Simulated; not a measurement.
# Te2Pt (Moncheite) (P-3m1): settings compared

One crystal, Te2Pt (Moncheite), is run at these levels: PBEsol, LDA; tasks: single point, equation of state.

Program: an electronic-structure code. These are calculated values, not measurements. Logs are shortened: lines on timing, memory, paths and dates and some standing lists are left out, and cuts for length are marked.

**1. The structure**

Symmetry: P-3m1, No. 164, trigonal system. The conventional cell has a = 4.010 Å, b = 4.010 Å, c = 5.201 Å, α = 90.00°, β = 90.00°, γ = 120.00°. Pt (site symmetry -3m) is surrounded by 6 Te at 2.66 Å. Te (site symmetry 3m) is surrounded by 3 Pt at 2.66 Å.

**2. Single point, PBEsol, 22.69 Å³/atom (volume scaled by 0.94)**

Contents of input.yaml:

```yaml
crystal:
  lattice:
    - [3.9281402959, 0.0, 0.0]
    - [-1.964070148, 3.4018692859, 0.0]
    - [0.0, 0.0, 5.0948273514]
  atoms:
    - { symbol: Pt, position: [0.0, 0.0, 0.0] }
    - { symbol: Te, position: [0.6666666667, 0.3333333333, 0.75] }
    - { symbol: Te, position: [0.3333333333, 0.6666666667, 0.25] }
kpoints:
  mp_grid: { grid: [8, 8, 5] }
scf:
  occupations: { method: fermi_dirac, width: 0.05 }
hamiltonian:
  xc: pbesol
  pseudopotentials: { kind: all_electron, lapw: { basis_error: 0.001 } }
output:
  forces: true
  stress: true
  eigenvalues: true
```

Potentials or basis: all-electron LAPW, scalar-relativistic.

Launch:

```
> dft run input.yaml --threads 2 --pin off --max-ram 8192MiB --backend cpu --events-out ev --progress --plain --runs-dir out
```

The program printed:

```text
Warning: RAYON_NUM_THREADS=2 ignored (pool sized by the plan → 2); use --threads N
LAPW: plane waves up to 8.995 Å⁻¹, error target 1.0e-3 eV per atom; small_component_spin mean_spin; Te in spheres of 1.290 Å, 24 of its electrons in bands, Dirac shells []; Pt in spheres of 1.311 Å, 42 of its electrons in bands, Dirac shells [] (how accurate: hamiltonian.pseudopotentials.lapw.basis_error, Limitations)
Engine: dft, x86_64-unknown-linux-gnu
Pseudopotentials: kind: all_electron
Pseudopotential: Pt, LAPW, valence charge 42, lapw/all_electron/scalar/gaussian/Pt, Koelling and Harmon's equation, gaussian nucleus
Pseudopotential: Te, LAPW, valence charge 24, lapw/all_electron/scalar/gaussian/Te, Koelling and Harmon's equation, gaussian nucleus
Functional definition: PBEsol
  exchange = pbesol_x
  correlation = pbesol_c
Crystal: 3 atoms, lattice volume = 68.082 Å³
Basis set: ecut = 308.2475399017764 eV, 855 PW (Γ), exchange–correlation at level 2
Bands: 54, of which v1, the nominal top of the filled ones, is band 45 counted from 1 (44 counted from 0)
Symmetry: 12 space group operations
Space group: P-3m1 (ITA 164), of the structure as read, at distance tolerance 4.1e-5 Å
k-points: 40 of 320
Non-local potential: Pt, projectors of the file, none
Non-local potential: Te, projectors of the file, none
Initial density: superposition of atomic densities (chi_scale 0.1, normalization cell, long waves kept (reshape's long-wave potential 0.01 eV rms))
Initial wavefunctions: plane waves of lowest kinetic energy (no species holds an atomic orbital)
Functional: x = pbesol(κ = 0.804, μ = 0.12345679012345678), c = pbesol(β = 0.046)
iter 1 solved again at ethr=4.77e-4 eV; its pass at ethr=1.00e-1 eV (dr2=4.30e-1 eV) is discarded
SCF iter   1: F=—  HF=-870431.421429 eV  |F-HF|=—  |Δ(HF+E_count)|=         —  Δρ=2.81e-2  dr2=4.31e-1  ethr=4.77e-4  ⟨swp⟩=2.4  Hψ=13900  notcnv=0
preconditioner: auto → LDOS  [insulator: Δε(μ)=0.135 eV  Ē_g=11.727 eV  σ=0.050 eV  W_gap=0.50  n_scr=22 (ndim 8)  ℏωp=21.1 eV  f_vac=0.057  D(μ)=1.17/eV (n_scr^D=2)  ε∞_Penn≈4.2  β→1.0]
SCF iter   2: F=—  HF=-870431.159379 eV  |F-HF|=—  |Δ(HF+E_count)|=   2.62e-1  Δρ=7.71e-3  dr2=4.32e-2  ethr=4.77e-4  ⟨swp⟩=2.6  Hψ=6446  notcnv=0
iter 3 solved again at ethr=3.03e-6 eV; its pass at ethr=4.80e-5 eV (dr2=2.73e-3 eV) is discarded
SCF iter   3: F=—  HF=-870431.014310 eV  |F-HF|=—  |Δ(HF+E_count)|=   1.45e-1  Δρ=2.29e-3  dr2=2.71e-3  ethr=3.03e-6  ⟨swp⟩=2.0  Hψ=11247  notcnv=0
SCF iter   4: F=—  HF=-870430.997222 eV  |F-HF|=—  |Δ(HF+E_count)|=         —  Δρ=7.26e-4  dr2=2.81e-4  ethr=3.01e-6  ⟨swp⟩=3.0  Hψ=6118  notcnv=0
the basis was enlarged: its passes take 643.5 KiB over the memory plan, 2 of 2 planned eigensolver slots
SCF iter   5: F=—  HF=-870430.997147 eV  |F-HF|=—  |Δ(HF+E_count)|=   7.56e-5  Δρ=2.18e-4  dr2=3.15e-5  ethr=3.12e-7  ⟨swp⟩=2.0  Hψ=6055  notcnv=0
SCF iter   6: F=—  HF=-870430.997158 eV  |F-HF|=—  |Δ(HF+E_count)|=   1.06e-5  Δρ=4.76e-5  dr2=1.35e-6  ethr=3.50e-8  ⟨swp⟩=2.0  Hψ=6054  notcnv=0
SCF iter   7: F=-870430.997156 eV  HF=-870430.997156 eV  |F-HF|=4.77e-9  |Δ(HF+E_count)|=   1.24e-6  Δρ=1.32e-5  dr2=9.98e-8  ethr=1.50e-9  ⟨swp⟩=2.7  Hψ=6092  notcnv=0
SCF 1 converged in 7 iterations: F = -870430.997156 eV  dr2 = 9.98e-8
SCF converged after 7 iterations
Free energy (F): -870430.997156 eV
Harris-Foulkes:  -870430.997156 eV  (|F-HF|=4.77e-9)
Internal energy: -870430.982867 eV  (E = F + TS)
E sigma→0 (E₀):  -870430.990012 eV
Entropy (-TS):   -0.014289 eV (-4.763 meV/atom)
Fermi energy:    18.605967 eV
--- Per-component energies (eV) ---
  E_band       = -5700.341110
  E_kinetic    = 959010.151351
  E_xc         = -18981.930936
  E_electrostatic = -1810459.203282  (all electrons and nuclei)
  E_smearing   = -0.014289  (= −TS)
  E_closure    = 0.000000  (closes the sum)
  E_atoms      = -870416.047744  (free atoms, spherical and without spin; not in F)
  Σ components = -870430.997156   (vs F -870430.997156, Δ=0.00e0)
  Basis errors (estimates in eV, not in F): energy 4.2e-4 per atom: plane waves 3.7e-4 (2.1e-4 summed), levels above the bands 3.4e-70, relativity 4.5e-8, radial functions 4.3e-5, core shells 5.9e-7; eigenvalues (radial functions only) 1.4e-6; not estimated: angular momenta, meshes, grids; target (lapw.basis_error) 1.0e-3; muffin-tin radii Te 1.290 Å, Pt 1.311 Å
--- Forces (eV/Å), atoms counted from 1 ---
  atom   1  Pt     0.00000000     0.00000000     0.00000000
  atom   2  Te     0.00000000     0.00000000    -1.57675377
  atom   3  Te    -0.00000000    -0.00000000     1.57675377
  max |Σ_I F_I| component: 4.44e-16 eV/Å
--- Stress (GPa, compression-positive) ---
       14.479347      -0.000000      -0.000000
        0.000000      14.479347      -0.000000
       -0.000000      -0.000000      10.186866
  P = ⅓ Tr σ = 13.0485 GPa (130.485 kbar)
--- Band table (eV; the first three rows and the last of 40) ---
  k-point 0: bands = ["-285.7364", "-285.7364", "-285.6633", "-285.6633", "-285.6518", "-141.6200", "-141.6200", "-91.7288", "-91.7284", "-91.7279", "-91.7279", "-91.7278", "-91.7278", "-81.1548", "-49.6850", "-49.6730", "-49.6730", "-49.6508", "-49.6238", "-49.6238", "-49.5770", "-35.4194", "-35.4194", "-35.2952", "-19.2081", "-19.2081", "-19.1876", "-19.1876", "-19.1873", "-19.1873", "-19.1846", "-19.1793", "-19.1701", "-19.1701", "3.5556", "7.5697", "11.0187", "11.8759", "11.8759", "14.0813", "14.0813", "15.5223", "17.8851", "17.8851", "19.7445", "19.7445", "19.8858", "21.0736", "23.2913", "24.3134", "24.3134", "27.8211", "28.1217", "28.1217"]
  k-point 1: bands = ["-285.7364", "-285.7364", "-285.6633", "-285.6633", "-285.6518", "-141.6200", "-141.6200", "-91.7288", "-91.7284", "-91.7279", "-91.7279", "-91.7278", "-91.7278", "-81.1548", "-49.6850", "-49.6730", "-49.6730", "-49.6508", "-49.6238", "-49.6238", "-49.5770", "-35.4194", "-35.4194", "-35.2952", "-19.2059", "-19.2059", "-19.1896", "-19.1896", "-19.1871", "-19.1871", "-19.1841", "-19.1797", "-19.1705", "-19.1705", "3.7381", "6.8855", "11.8528", "11.9036", "11.9036", "14.0670", "14.0670", "15.5994", "17.6317", "17.6317", "19.0734", "20.1519", "20.1519", "21.2731", "23.8642", "24.0884", "24.0884", "27.1476", "27.2006", "27.2006"]
  k-point 2: bands = ["-285.7364", "-285.7364", "-285.6633", "-285.6633", "-285.6518", "-141.6200", "-141.6200", "-91.7287", "-91.7285", "-91.7279", "-91.7279", "-91.7278", "-91.7278", "-81.1548", "-49.6850", "-49.6730", "-49.6730", "-49.6508", "-49.6238", "-49.6238", "-49.5770", "-35.4194", "-35.4194", "-35.2953", "-19.2010", "-19.2010", "-19.1920", "-19.1920", "-19.1893", "-19.1893", "-19.1828", "-19.1809", "-19.1708", "-19.1708", "4.1803", "5.8855", "11.9494", "11.9494", "13.0904", "14.0461", "14.0461", "15.8901", "17.3082", "17.3082", "17.5942", "20.8520", "20.8520", "22.1334", "23.5566", "23.5566", "24.5404", "25.6435", "25.7911", "26.4325"]
  k-point 39: bands = ["-285.7364", "-285.7364", "-285.6633", "-285.6633", "-285.6518", "-141.6200", "-141.6200", "-91.7286", "-91.7286", "-91.7279", "-91.7278", "-91.7278", "-91.7278", "-81.1547", "-49.6850", "-49.6730", "-49.6730", "-49.6508", "-49.6238", "-49.6238", "-49.5770", "-35.4234", "-35.4222", "-35.2948", "-19.2012", "-19.1990", "-19.1961", "-19.1897", "-19.1862", "-19.1848", "-19.1839", "-19.1741", "-19.1714", "-19.1711", "6.1437", "6.2993", "11.1550", "11.7425", "12.2501", "13.4951", "13.9942", "14.3307", "14.4974", "15.4213", "15.7560", "20.3885", "21.0568", "23.8720", "24.7157", "25.6623", "26.0446", "26.7392", "27.4247", "27.9586"]
```

It took 33 s on 2 threads of Intel Xeon at 2.50GHz (Skylake/Cascade Lake), shared host; peak memory 0.58 GiB.

Results:

| Item | Value |
| --- | --- |
| Free energy | -870430.9972 eV |
| Pressure | 13.0 GPa |
| Largest force | 1.577 eV/Å |
| Band gap on the k mesh | none (metal or under the smearing width) |

Caveat: forces of over 1 eV/Å show positions far from the minimum, so gaps and moduli don't describe the material at rest.

**3. Single point, PBEsol, 23.18 Å³/atom (volume scaled by 0.96)**

Edit input.yaml of step 2 so:

```diff
@@ -2,5 +2,5 @@
   lattice:
-    - [3.9281402959, 0.0, 0.0]
-    - [-1.964070148, 3.4018692859, 0.0]
-    - [0.0, 0.0, 5.0948273514]
+    - [3.9558041672, 0.0, 0.0]
+    - [-1.9779020836, 3.4258269012, 0.0]
+    - [0.0, 0.0, 5.1307075994]
   atoms:
```

Potentials or basis: all-electron LAPW, scalar-relativistic.

Launch:

```
> dft run input.yaml --threads 2 --pin off --max-ram 8192MiB --backend cpu --events-out ev --progress --plain --runs-dir out
```

Run time: 37 s. Hardware: 2 threads of Intel Xeon at 2.50GHz (Skylake/Cascade Lake), shared host; peak memory 0.59 GiB.

Results (log left out):

```
Free energy            : -870431.0997 eV
Pressure               : 9.7 GPa
Largest force          : 1.273 eV/Å
Band gap on the k mesh : none (metal or under the smearing width)
```

Caveat: forces of over 1 eV/Å show positions far from the minimum, so gaps and moduli don't describe the material at rest.

**4. Single point, PBEsol, 23.66 Å³/atom (volume scaled by 0.98)**

Edit input.yaml of step 3 so:

```diff
@@ -2,5 +2,5 @@
   lattice:
-    - [3.9558041672, 0.0, 0.0]
-    - [-1.9779020836, 3.4258269012, 0.0]
-    - [0.0, 0.0, 5.1307075994]
+    - [3.9830864374, 0.0, 0.0]
+    - [-1.9915432187, 3.4494540403, 0.0]
+    - [0.0, 0.0, 5.166092908]
   atoms:
```

Launch:

```
> dft run input.yaml --threads 2 --pin off --max-ram 8192MiB --backend cpu --events-out ev --progress --plain --runs-dir out
```

It took 34 s on 2 threads of Intel Xeon at 2.50GHz (Skylake/Cascade Lake), shared host; peak memory 0.58 GiB.

It converged, with:

- Free energy: -870431.1737 eV
- Pressure: 6.7 GPa
- Largest force: 0.994 eV/Å
- Band gap on the k mesh: none (metal or under the smearing width)

(Continued in part 2 of 2.)
